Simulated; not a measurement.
InTe:

```
Te In
1.0
     0.00000    3.08000    3.08000
     3.08000    0.00000    3.08000
     3.08000    3.08000    0.00000
Te In
1 1
Direct
  0.50000 0.50000 0.50000
  0.00000 0.00000 0.00000
```

- Program: an electronic-structure code
- Task: relaxation of cell and atoms
- Functional: revPBE
- Potentials or basis: built-in PAW
- Cutoff: 420 eV (not typed: the program's choice for these potentials)
- k mesh: 8 × 8 × 8
- Occupations: fermi-dirac, width 0.05 eV
- Spin: no spin polarisation

At the start: volume 29.22 Å³/atom.

Problem. Where does the relaxation end?

Solution. It ends after 5 steps and the volume is 32.08 Å³/atom (+9.8 %); space group Fm-3m (No. 225, to 0.05 Å).

Step by step:
```
step  energy change (eV)  largest force (eV/Å)  volume (Å³)
   1              0.0000                0.0000        58.44
   2             -0.0631                0.0000        65.73
   3             -0.0673                0.0000        64.45
   4             -0.0674                0.0000        64.16
   5             -0.0686                0.0000        64.16
```

Final structure:
```xyz
2
Lattice="0.0000 3.1775 3.1775 3.1775 0.0000 3.1775 3.1775 3.1775 0.0000" Properties=species:S:1:pos:R:3 pbc="T T T"
Te    3.1775    3.1775    3.1775
In    0.0000    0.0000    0.0000
```

Caveat: the plane-wave basis is chosen anew once the cell has moved, so the energies of steps on either side of that aren't comparable; the PAW data sets come from PBE, with cores solved anew for the run's functional, which leaves a small shift of forces and pressure.

Timing: the revPBE cell relaxation behind this (2 atoms in its input) took 2.6 s of wall time on 2 threads of Intel Xeon 6975P-C (Granite Rapids), with a peak memory of 0.43 GiB. The command was `dft run input.yaml --threads 2 --pin off --max-ram 5632MiB --backend cpu --events-out ev --progress --plain --runs-dir out`. The host was shared with other jobs. The program was a development build.
